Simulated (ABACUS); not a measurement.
# PtS (P4_2/mmc) in ABACUS: reference runs

How does PtS come out in PBE? The cell is run as given and disturbed.

All numbers are computed with ABACUS 3.10.1; they aren't measurements. Logs are shortened: lines on timing, memory, paths and dates and some standing lists are left out, and cuts for length are marked.

### 1 Starting point

Symmetry: P4_2/mmc, No. 131, tetragonal system. Conventional cell: a = 3.494 Å, b = 3.494 Å, c = 6.116 Å, α = 90.00°, β = 90.00°, γ = 90.00°. Around Pt (site symmetry mmm) lie 4 S at 2.32 Å. S (site symmetry -4m2) is surrounded by 4 Pt at 2.32 Å.

The cell comes from a database or a generator and needn't be the stable form of this composition.

### 2 Single point, PBE

Contents of INPUT:

```
INPUT_PARAMETERS
suffix              PtS
calculation         scf
basis_type          pw
pseudo_dir          ./
symmetry            1
dft_functional      pbe
ecutwfc             84
pseudo_rcut         10
nspin               1
nbands              29
ks_solver           dav
smearing_method     fd
smearing_sigma      0.00367493
scf_thr             1e-08
scf_nmax            100
mixing_type         broyden
mixing_beta         0.7
cal_force           1
cal_stress          1
kpar                4
```

Contents of STRU:

```
ATOMIC_SPECIES
Pt 195.0840 Pt.upf
S 32.0600 S.upf

LATTICE_CONSTANT
1.8897261246

LATTICE_VECTORS
3.4944617300 0.0000000000 0.0000000000
0.0000000000 3.4944617300 0.0000000000
0.0000000000 0.0000000000 6.1162938900

ATOMIC_POSITIONS
Direct

Pt
0.0
2
0.0000000000 0.5000000000 0.0000000000 1 1 1
0.5000000000 0.0000000000 0.5000000000 1 1 1

S
0.0
2
0.0000000000 0.0000000000 0.2500000000 1 1 1
0.0000000000 0.0000000000 0.7500000000 1 1 1
```

Contents of KPT:

```
K_POINTS
0
Gamma
8 8 5 0 0 0
```

Potentials or basis: PseudoDojo NC SR 0.4.1 PBE standard, plane waves.

The run is started by

```sh
OMP_NUM_THREADS=1 mpirun -np 4 abacus > log
```

running log:

```text
ABACUS v3.10.1

               Atomic-orbital Based Ab-initio Computation at UStc

 ------------------------------------------------------------------------------------

 READING GENERAL INFORMATION
                           global_out_dir = OUT.PtS/
                           global_in_card = INPUT
                               pseudo_dir = ./
                              orbital_dir =
                                    DSIZE = 4
                                    GSIZE = 1

 READING UNITCELL INFORMATION
                                    ntype = 2
                  lattice constant (Bohr) = 1.88973
              lattice constant (Angstrom) = 1

 READING ATOM TYPE 1
                               atom label = Pt
                      L=0, number of zeta = 1
                      L=1, number of zeta = 1
                      L=2, number of zeta = 1
             number of atom for this type = 2

 READING ATOM TYPE 2
                               atom label = S
                      L=0, number of zeta = 1
                      L=1, number of zeta = 1
                      L=2, number of zeta = 1
             number of atom for this type = 2

                        TOTAL ATOM NUMBER = 4
DIRECT COORDINATES
    atom                   x                   y                   z     mag                  vx                  vy                  vz
taud_Pt1            0.0000000000        0.5000000000        0.0000000000  0.0000        0.0000000000        0.0000000000        0.0000000000
taud_Pt2            0.5000000000        0.0000000000        0.5000000000  0.0000        0.0000000000        0.0000000000        0.0000000000
taud_S1            0.0000000000        0.0000000000        0.2500000000  0.0000        0.0000000000        0.0000000000        0.0000000000
taud_S2            0.0000000000        0.0000000000        0.7500000000  0.0000        0.0000000000        0.0000000000        0.0000000000

                          Volume (Bohr^3) = 504.017
                             Volume (A^3) = 74.6876

 Lattice vectors: (Cartesian coordinate: in unit of a_0)
             +3.49446                  +0                  +0
                   +0            +3.49446                  +0
                   +0                  +0            +6.11629
 Reciprocal vectors: (Cartesian coordinate: in unit of 2 pi/a_0)
            +0.286167                  -0                  +0
                   -0           +0.286167                  -0
                   +0                  -0           +0.163498
 The esolver type has been set to : ksdft_pw

                PAO radial cut off (Bohr) = 10

 Read in pseudopotential file is Pt.upf
                     pseudopotential type = NC
          exchange-correlation functional = PBE
                 nonlocal core correction = 1
                        valence electrons = 18
                                     lmax = 3
                           number of zeta = 4
                     number of projectors = 8
                           L of projector = 0
                           L of projector = 0
                           L of projector = 1
                           L of projector = 1
                           L of projector = 2
                           L of projector = 2
                           L of projector = 3
                           L of projector = 3
                PAO radial cut off (Bohr) = 10

 Read in pseudopotential file is S.upf
                     pseudopotential type = NC
          exchange-correlation functional = PBE
                 nonlocal core correction = 1
                        valence electrons = 6
                                     lmax = 2
                           number of zeta = 2
                     number of projectors = 6
                           L of projector = 0
                           L of projector = 0
                           L of projector = 1
                           L of projector = 1
                           L of projector = 2
                           L of projector = 2
     initial pseudo atomic orbital number = 28

 SETUP THE ELECTRONS NUMBER
            electron number of element Pt = 18
      total electron number of element Pt = 36
             electron number of element S = 6
       total electron number of element S = 12
            AUTOSET number of electrons:  = 48
                           occupied bands = 24
                                   NBANDS = 29
                                   NLOCAL = 36

%%%%%%%%%%%%%%%%%%%%%%%%%%%%%%%%%%%%%%%%%%%%%%%%%%%%%%%%%%%%%%%%%%%%%%%%%%%%%%%%%%%%%%%%%%%%%%%%%%%%%%%%%%
 Warning: the number of valence electrons in pseudopotential > 10 for Pt: [Xe] 4f14 5d9 6s1
 Pseudopotentials with additional electrons can yield (more) accurate outcomes, but may be less efficient.
 If you're confident that your chosen pseudopotential is appropriate, you can safely ignore this warning.
%%%%%%%%%%%%%%%%%%%%%%%%%%%%%%%%%%%%%%%%%%%%%%%%%%%%%%%%%%%%%%%%%%%%%%%%%%%%%%%%%%%%%%%%%%%%%%%%%%%%%%%%%%

 SETUP THE PLANE WAVE BASIS
 energy cutoff for charge/potential (unit:Ry) = 336
[... 72 lines left out ...]
                                    ibrav = 5
                       right hand lattice = 1
(for k-lattice: )
                             BRAVAIS TYPE = 5
                     BRAVAIS LATTICE NAME = 05. Tetrogonal P (simple)
                                    ibrav = 5
                       right hand lattice = 1
                        ROTATION MATRICES = 16
                               nkstot_ibz = 45
K-POINTS REDUCTION ACCORDING TO SYMMETRY
     IBZ    DIRECT_X    DIRECT_Y    DIRECT_Z  WEIGHT  ibz2bz
       1  0.00000000  0.00000000  0.00000000  0.0031       0
       2  0.12500000  0.00000000  0.00000000  0.0125       1
       3  0.25000000  0.00000000  0.00000000  0.0125       2
       4  0.37500000  0.00000000  0.00000000  0.0125       3
       5  0.50000000  0.00000000  0.00000000  0.0063       4
       6  0.12500000  0.12500000  0.00000000  0.0125       9
[... 22 lines left out ...]
      29  0.50000000  0.37500000  0.20000000  0.0250      92
      30  0.50000000  0.50000000  0.20000000  0.0063     100
[... 15 further k points ...]

                               nkstot now = 45
[... K-POINTS DIRECT COORDINATES: 45 rows ...]

           k-point number in this process = 12
       minimum distributed K point number = 11
[... stars of the k points ...]

[... K-POINTS CARTESIAN COORDINATES: 12 rows ...]

[... K-POINTS DIRECT COORDINATES: 12 rows ...]

 SETUP PLANE WAVES FOR WAVE FUNCTIONS
     energy cutoff for wavefunc (unit:Ry) = 84
              fft grid for wave functions = [ 40, 40, 72 ]
                    number of plane waves = 7711
                         number of sticks = 325

 PARALLEL PW FOR WAVE FUNCTIONS
     PROC   COLUMNS(POT)             PW
        1            325           7711
 --------------- sum -------------------
        1            325           7711

 SETUP NONLOCAL PSEUDOPOTENTIALS IN PLANE WAVE BASIS
 Pt non-local projectors:
 projector 1 L=0
 projector 2 L=0
 projector 3 L=1
 projector 4 L=1
 projector 5 L=2
 projector 6 L=2
 projector 7 L=3
 projector 8 L=3
 S non-local projectors:
 projector 1 L=0
 projector 2 L=0
 projector 3 L=1
 projector 4 L=1
 projector 5 L=2
 projector 6 L=2
      TOTAL NUMBER OF NONLOCAL PROJECTORS = 100

 Init Non-Local PseudoPotential table :
 Init Non-Local-Pseudopotential done.

                                     npwx = 6597

 Make real space PAO into reciprocal space.
       max mesh points in Pseudopotential = 1001
     dq(describe PAO in reciprocal space) = 0.01
                                    max q = 1104

 number of pseudo atomic orbitals for Pt is 4
WARNING: norm of atomic wavefunction # 3 of atomic type Pt is 0.999998, renormalized
WARNING: norm of atomic wavefunction # 4 of atomic type Pt is 0.999941, renormalized

 number of pseudo atomic orbitals for S is 2
WARNING: norm of atomic wavefunction # 2 of atomic type S is 0.999996, renormalized

 -------------------------------------------
 SELF-CONSISTENT
 -------------------------------------------
                                 init_chg = atomic

 PW ALGORITHM --------------- ION=   1  ELEC=   1--------------------------------

 Notice: Threshold on eigenvalues was too large.
 hsover_error=0.48 > DRHO=0.302098
 Origin diag ethr = 0.01
 New diag ethr = 0.000629371

 Density error is 0.293079056412
                          Error Threshold = 0.000629370801322
----------------------------------------------------------
     Energy           Rydberg                 eV
----------------------------------------------------------
 E_KohnSham     -566.5243230569      -7707.9588491670
 E_Harris       -575.0311039089      -7823.6995403912
 E_Fermi        0.9757041071         13.2751354188
----------------------------------------------------------
[... 75 lines left out ...]
 Density error is 1.28790844843e-10
                          Error Threshold = 2.23032726345e-11
----------------------------------------------------------
     Energy           Rydberg                 eV
----------------------------------------------------------
 E_KohnSham     -566.6423827275      -7709.5651333912
 E_KS(sigma->0) -566.6423776544      -7709.5650643671
 E_Harris       -566.6424180540      -7709.5656140321
 E_band         -42.8979887015       -583.6570790797
 E_one_elec     -226.3109997274      -3079.1191163689
 E_Hartree      131.9461073516       1795.2188889012
 E_xc           -107.9037686543      -1468.1060893716
 E_Ewald        -364.3737115511      -4957.5586785036
 E_entropy(-TS) -0.0000101464        -0.0001380482
 E_descf        0.0000000000         0.0000000000
 E_exx          0.0000000000         0.0000000000
 E_Fermi        0.9259055292         12.5975910063
----------------------------------------------------------

 charge density convergence is achieved
 final etot is -7709.5651334 eV
 EFERMI = 12.597591006 eV

 STATE ENERGY(eV) AND OCCUPATIONS    NSPIN == 1
 1/12 kpoint (Cartesian) = 0.0000 0.0000 0.0000 (6581 pws)
       1       -85.9230     0.00625000
       2       -85.9229     0.00625000
       3       -40.3907     0.00625000
       4       -40.3907     0.00625000
       5       -40.3068     0.00625000
       6       -40.2972     0.00625000
[... 176 lines left out ...]
      28        17.9697    5.44755e-49
      29        18.7509    8.93420e-56

[... levels at 6 further k points ...]

------------------------------------------------------------------------------------------
 TOTAL-FORCE (eV/Angstrom)
------------------------------------------------------------------------------------------
                       Pt1         0.0000000000         0.0000000000         0.0000000000
                       Pt2         0.0000000000         0.0000000000         0.0000000000
                        S1         0.0000000000         0.0000000000         0.0000000000
                        S2         0.0000000000         0.0000000000         0.0000000000
------------------------------------------------------------------------------------------

----------------------------------------------------------------
 TOTAL-STRESS (KBAR)
----------------------------------------------------------------
        24.9233386716        -0.0000000000         0.0000000000
         0.0000000000        24.9233386716         0.0000000000
         0.0000000000         0.0000000000        22.1122293443
----------------------------------------------------------------
 TOTAL-PRESSURE: 23.986302 KBAR

 --------------------------------------------
 !FINAL_ETOT_IS -7709.5651333911873735 eV
 --------------------------------------------
```

Wall time 23 s (4 MPI ranks of AMD EPYC 9R45 (Zen 5), shared host); peak memory 0.72 GiB.

Results:

```yaml
Free_energy: -7709.5651 eV
Pressure: 2.4 GPa
Band_gap_on_the_k_mesh: 0.46 eV, direct
```

Stress tensor (GPa, compression positive):
```
2.49 0.00 0.00
0.00 2.49 0.00
0.00 0.00 2.21
```

Caveat: spin-orbit coupling is left out, which moves the levels of the heavy elements; an odd mesh through Γ misses points on the zone boundary, where band edges often lie.

(Continued in part 2 of 2.)
